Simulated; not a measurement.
Runs of the program on TiPd2. It takes space group Immm (No. 71, orthorhombic). Conventional cell: a = 3.092 Å, b = 3.415 Å, c = 8.651 Å, α = 90.00°, β = 90.00°, γ = 90.00°. Pd (site symmetry mm2) has 5 Ti at 2.68 to 2.96 Å and 5 Pd at 2.73 to 2.80 Å as nearest neighbours. Around Ti (site symmetry mmm) lie 10 Pd at 2.68 to 2.96 Å. The cell comes from a database or a generator and needn't be the stable form of this composition.

```csv
task,level,cutoff (eV),basis error allowed,pressure (GPa),largest force (eV/Å)
single point,PBEsol,272,0.001 eV/atom,-4.2,-
band structure,r2SCAN,253,0.002 eV/atom,-0.5,0.01
band structure,LDA,252,0.002 eV/atom,(a),0.06
band structure,PBEsol,253,0.002 eV/atom,-4.2,-
```

Alike in all rows: potentials or basis all-electron LAPW, scalar-relativistic; no spin polarisation; cell as given; k mesh 11 × 11 × 11; smearing fermi-dirac 0.05 eV.

Question: Fill in the values left out.

Answer: (a) -9.4.

Not every run made on this cell is shown here.

Run times: 4 timed runs behind this (inputs of 3 atoms) took 70 s to 2.2 min of wall time each, on 2 threads of AMD EPYC 7R43 (Zen 3) or Intel Xeon Platinum 8259CL (Skylake/Cascade Lake). The hosts were shared with other jobs. The program was a development build.
